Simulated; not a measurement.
## Li₂VOF₅: ⁵¹V nuclear quadrupole resonance

Cell: a computed structure from the Materials Project (it need not be an observed phase), taken as it stands.

Space group Pc (No. 7); a = 5.0971, b = 5.2937, c = 9.0067 Å, β = 122.66°.

```
site  Wyckoff  site symmetry       x       y       z
 Li1       2a              1  0.7420  0.8135  0.7528
 Li2       2a              1  0.5126  0.7545  0.0022
   V       2a              1  0.0266  0.7360  0.5027
   O       2a              1  0.3448  0.5832  0.5539
  F9       2a              1  0.0807  0.2959  0.2255
 F10       2a              1  0.7609  0.5468  0.9210
 F11       2a              1  0.6572  0.0552  0.9513
 F12       2a              1  0.2278  0.0482  0.5620
 F13       2a              1  0.8740  0.8144  0.2674
```

One atom of each set is listed.

The numbers come from a DFT calculation (PBE, plane waves and PAW, scalar-relativistic, 420 eV cutoff, Γ-centred 6×5×3 k-points, Fermi–Dirac smearing 0.02 eV).

⁵¹V: I = 7/2, Q = -52.00 mb (year-2017 value). Static lattice, zero field.

Q: The simulated lines lie at 0.911, 1.71, 2.59 MHz. What are |C_Q|, η and |V_zz| at V?

A: For I = 7/2 and η = 0 the lines are |C_Q|/14 times 1, 2 and 3; η shifts the lowest up most. Here |C_Q| = 12.1 MHz, η = 0.13 and |V_zz| = 9.61 × 10²¹ V/m². The calculation gives V_zz negative; the lines don't show the sign. The site has 1 O at 1.64 Å, 5 F at 1.86–2.01 Å.

At V V_zz points along its shortest bond, to O (within 3°).

The largest force is 1.1 eV/Å, so the atoms aren't at the calculated equilibrium and relaxing them would move these values.

Hardware: 1 thread of Intel Xeon Platinum 8488C (Sapphire Rapids) (x86_64; 16 cores open to the job, memory cap 2.5 GiB, no GPU), a shared host with a load of 0.4 a core. Wall time 87 s, CPU time 45 s, peak memory 0.78 GiB.
